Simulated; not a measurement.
Input and command of a calculation (plane waves; scalar-relativistic PAW potentials unless the input names others):

```yaml
crystal:
  lattice:
    - [6.4767885145, 0.0, 0.0]
    - [0.0, 3.2383942572, -3.2383942572]
    - [0.0, 6.4767885145, 6.4767885145]
  atoms:
    - { symbol: In, position: [0.25, 0.0, 0.25] }
    - { symbol: In, position: [0.75, 0.5, 0.5] }
    - { symbol: In, position: [0.25, 0.0, 0.75] }
    - { symbol: In, position: [0.75, 0.5, 0.0] }
    - { symbol: In, position: [0.75, 0.0, 0.75] }
    - { symbol: In, position: [0.25, 0.5, 1.0] }
    - { symbol: In, position: [0.75, 0.0, 0.25] }
    - { symbol: In, position: [0.25, 0.5, 0.5] }
    - { symbol: Pt, position: [0.5, 0.5, 0.75] }
    - { symbol: Pt, position: [0.0, 0.0, 0.0] }
    - { symbol: Pt, position: [0.5, 0.5, 0.25] }
    - { symbol: Pt, position: [0.0, 0.0, 0.5] }
basis:
  ecutwfc: 420
  ecutrho_ratio: 1
kpoints:
  mp_grid: { grid: [7, 10, 5] }
hamiltonian:
  xc: pbe
scf:
  occupations: { method: gaussian, width: 0.15 }
  max_iter: 50
output:
  forces: true
  eigenvalues: true
  stress: true
```

```bash
dft run input.yaml --threads 2 --pin off --max-ram 5120MiB --backend cpu --events-out ev --progress --plain --runs-dir out
```

Abridged log:
```
Pseudopotentials: kind: paw
Pseudopotential: In, paw, valence charge 13, recommended cutoff 420 eV (normal)
Pseudopotential: Pt, paw, valence charge 18, recommended cutoff 420 eV (normal)
Functional definition: PBE
Crystal: 12 atoms, lattice volume = 271.693 Å³
Basis set: ecut = 420 eV, 5341 PW (Γ), exchange–correlation on 64×48×96 points (8 copies of the dense FFT grid, shifted against one another)
Bands: 106, of which v1, the nominal top of the filled ones, is band 88 counted from 1 (87 counted from 0)
Symmetry: 32 space group operations
Space group: Fm-3m (ITA 225), of the structure as read, at distance tolerance 6.5e-5 Å
k-points: 72 of 350
Initial density: superposition of atomic densities (neutral atoms: chi_scale 0, normalization atom), corrected by the library's trained network
Initial wavefunctions: pseudopotential atomic-orbital guess
Functional: x = pbe(κ = 0.804, μ = 0.21951497), c = pbe(β = 0.06672455)
SCF iter   1: F=—  HF=-94881.014850 eV  |F-HF|=—  |Δ(HF+E_count)|=         —  Δρ=2.43e-3  dr2=3.29e-3  ethr=1.77e-3  ⟨swp⟩=5.3  Hψ=26497  notcnv=0  defer=88
SCF iter   2: F=—  HF=-94881.027029 eV  |F-HF|=—  |Δ(HF+E_count)|=   1.22e-2  Δρ=7.60e-4  dr2=1.71e-3  ethr=1.87e-6  ⟨swp⟩=2.8  Hψ=15320  notcnv=0  defer=95
SCF iter   3: F=—  HF=-94881.027187 eV  |F-HF|=—  |Δ(HF+E_count)|=   1.58e-4  Δρ=3.68e-4  dr2=3.36e-4  ethr=9.74e-7  ⟨swp⟩=2.0  Hψ=13294  notcnv=0  defer=95
SCF iter   4: F=—  HF=-94881.027162 eV  |F-HF|=—  |Δ(HF+E_count)|=   2.50e-5  Δρ=1.20e-4  dr2=4.29e-5  ethr=1.91e-7  ⟨swp⟩=2.0  Hψ=13210  notcnv=0  defer=95
SCF iter   5: F=—  HF=-94881.028032 eV  |F-HF|=—  |Δ(HF+E_count)|=   8.70e-4  Δρ=4.04e-5  dr2=3.02e-6  ethr=2.44e-8  ⟨swp⟩=2.0  Hψ=13338  notcnv=0  defer=95
SCF iter   6: F=—  HF=-94881.028034 eV  |F-HF|=—  |Δ(HF+E_count)|=   2.12e-6  Δρ=1.26e-5  dr2=1.52e-7  ethr=1.72e-9  ⟨swp⟩=2.0  Hψ=13282  notcnv=0  defer=95
SCF iter   7: F=-94881.028034 eV  HF=-94881.028034 eV  |F-HF|=2.17e-8  |Δ(HF+E_count)|=   5.33e-7  Δρ=3.49e-6  dr2=1.18e-8  ethr=5.68e-11  ⟨swp⟩=9.8  Hψ=37407  notcnv=0
SCF 1 converged in 7 iterations: F = -94881.028034 eV  dr2 = 1.18e-8
SCF converged after 7 iterations
Free energy (F): -94881.028034 eV
Harris-Foulkes:  -94881.028034 eV  (|F-HF|=2.17e-8)
Internal energy: -94880.968160 eV  (E = F + TS)
E sigma→0 (E₀):  -94880.998097 eV
Entropy (-TS):   -0.059874 eV (-4.989 meV/atom)
Fermi energy:    12.753510 eV
--- Forces (eV/Å), atoms counted from 1 ---
  atom   1  In    -0.00000071     0.00000000     0.00000000
  atom   2  In    -0.00000071     0.00000000     0.00000000
  atom   3  In    -0.00000071     0.00000000     0.00000000
  atom   4  In    -0.00000071     0.00000000     0.00000000
  atom   5  In     0.00000071     0.00000000     0.00000000
  atom   6  In     0.00000071     0.00000000     0.00000000
  atom   7  In     0.00000071     0.00000000     0.00000000
  atom   8  In     0.00000071     0.00000000     0.00000000
  atom   9  Pt     0.00000000     0.00000000     0.00000000
  atom  10  Pt     0.00000000     0.00000000     0.00000000
  atom  11  Pt     0.00000000     0.00000000     0.00000000
  atom  12  Pt     0.00000000     0.00000000     0.00000000
--- Stress (GPa, compression-positive) ---
        0.907473       0.000000       0.000000
        0.000000       1.081392      -0.000001
        0.000000      -0.000001       1.081392
  P = ⅓ Tr σ = 1.0234 GPa (10.234 kbar)
```

What is wrong with this input?

The fault is a density cutoff too low for products of the waves, which reach up to 4 times the waves' cutoff (basis.ecutrho_ratio: not typed → 1, the first being the value of the sound run). Setting it back cures it. The log, from which this was withheld above, says: «Warning: basis.ecutrho_ratio = 1 (ecutrho = 420 eV) is below the records' recommended 1680 eV» «settings of this run that can trade accuracy for cost: basis.ecutrho_ratio < 4. Do not mix this run's numbers with those of runs without the same settings; the input reference describes each key» The run converged all the same, with an energy at zero smearing 41.86 meV/atom below the reference's, pressure 1.02 GPa, largest force 0.000 eV/Å, no gap on the mesh, so convergence alone doesn't show that an input is right. A reference run from the same start on usual settings converged with pressure -0.02 GPa, largest force 0.000 eV/Å, no gap on the mesh.

Time: 86 s on 2 threads of Arm Neoverse V2 (shared host), peak memory 1.7 GiB.